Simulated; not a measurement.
Here is a calculation.

File input.yaml:

```yaml
crystal:
  lattice:
    - [4.982, 0.0, 0.0]
    - [0.0, 4.982, 0.0]
    - [0.0, 0.0, 6.963]
  atoms:
    - { symbol: Si, position: [0.79897, 0.20103, 0.75] }
    - { symbol: Si, position: [0.70103, 0.70103, 0.5] }
    - { symbol: Si, position: [0.20103, 0.79897, 0.25] }
    - { symbol: Si, position: [0.29897, 0.29897, 0.0] }
    - { symbol: O, position: [0.10347, 0.23989, 0.82187] }
    - { symbol: O, position: [0.26011, 0.60347, 0.07187] }
    - { symbol: O, position: [0.89653, 0.76011, 0.32187] }
    - { symbol: O, position: [0.73989, 0.39653, 0.57187] }
    - { symbol: O, position: [0.60347, 0.26011, 0.92813] }
    - { symbol: O, position: [0.76011, 0.89653, 0.67813] }
    - { symbol: O, position: [0.39653, 0.73989, 0.42813] }
    - { symbol: O, position: [0.23989, 0.10347, 0.17813] }
hamiltonian:
  xc: r2scan
  pseudopotentials: { kind: paw }
  dispersion: rvv10
kpoints:
  mp_grid: { grid: [6, 6, 4] }
scf:
  occupations: { method: fermi_dirac, width: 0.05 }
output:
  forces: true
  stress: true
  eigenvalues: true
  write_density: true
  write_potential: true
  elf: true
  volumetric_format: npy
relax:
  f_tol: 0.01
  max_steps: 40
  cell: { stress_tol: 0.05 }
```

Potentials or basis: built-in PAW.

Run with:

```sh
$ dft run input.yaml --threads 4 --pin off --max-ram 11264MiB --backend cpu --events-out ev --progress --plain --runs-dir out
```

Q: Predict the relaxed cell.

A: a = 4.895 Å, b = 4.895 Å, c = 6.741 Å, α = 90.00°, β = 90.00°, γ = 90.00°.

Q: Estimate the band gap on the k mesh.

A: 6.35 eV, direct.

Q: Predict the relaxed volume.

A: 13.46 Å³/atom.

The path:
```tsv
step	energy change (eV)	largest force (eV/Å)	volume (Å³)
1	0.0000	0.1979	172.82
2	-0.0079	0.1563	172.78
3	-0.0263	0.1311	170.86
4	-0.0548	0.0151	163.79
5	-0.0571	0.0273	161.81
6	-0.0573	0.0006	161.54
7	-0.0522	0.0009	161.54
```

Caveat: the plane-wave basis is chosen anew once the cell has moved, so the energies of steps on either side of that aren't comparable; the PAW data sets come from PBE, with cores solved anew for the run's functional, which leaves a small shift of forces and pressure. A k mesh can miss the band edges.

Time and hardware: the run behind this (12 atoms in its input) took 96 s on 4 threads of Arm Neoverse V2, with a peak memory of 1 GiB. The host was shared with other jobs. The program was a development build.
